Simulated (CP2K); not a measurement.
**V under changes of volume**

One of the cells (13.891 Å³/atom); the others are scaled copies at fixed shape and fractional positions:

```
CELL_PARAMETERS angstrom
2.62293 0.00000 0.00000
-0.87431 2.47292 0.00000
-0.87431 -1.23646 2.14161
ATOMIC_POSITIONS crystal
V 0.00000 0.00000 0.00000
```

- Program: CP2K 2026.2
- Functional: LDA
- Potentials or basis: GTH_POTENTIALS V GTH-PADE-q13; TZVP-MOLOPT-PBE-GTH basis
- Density cutoff: 6123 eV
- k mesh: 12 × 12 × 12
- Occupations: fermi-dirac, width 0.01 eV
- Spin: collinear spin, ferromagnetic start
- Starting moments: [2.0] μB

| volume (Å³/atom) | energy over the lowest point (meV/atom) | pressure (GPa) |
| --- | --- | --- |
| 13.058 | 0.00 | -7.1 |
| 13.336 | ? | ? |
| 13.613 | 36.93 | -13.9 |
| 13.891 | 63.52 | -16.8 |
| 14.169 | 94.98 | -19.4 |
| 14.447 | 130.73 | -21.8 |
| 14.725 | 170.50 | -24.1 |

**Question.** What does the run at 13.336 Å³/atom give?

**Answer.** Energy over the lowest point 15.55 meV/atom; pressure -10.7 GPa.

Worked out: A Birch-Murnaghan fit of order 3 (a polynomial in V^(-2/3)) to the other rows has no minimum within the range. It gives 15.62 meV/atom at 13.336 Å³/atom, against the run's 15.55, and -dE/dV = -10.7 GPa, against -10.7.

Energies are extrapolated to zero smearing.

Caveats: the basis of atomic orbitals isn't converged, which shifts pressures, moduli and gaps.

Timing: 7 timed runs behind this (LDA single point) took 3 to 4.8 min of wall time each (median 3.4 min), on one thread of Arm Neoverse V2. Launch command: `OMP_NUM_THREADS=1 cp2k.psmp -i v_eos.inp -o v_eos.out`. The hosts were shared with other jobs.
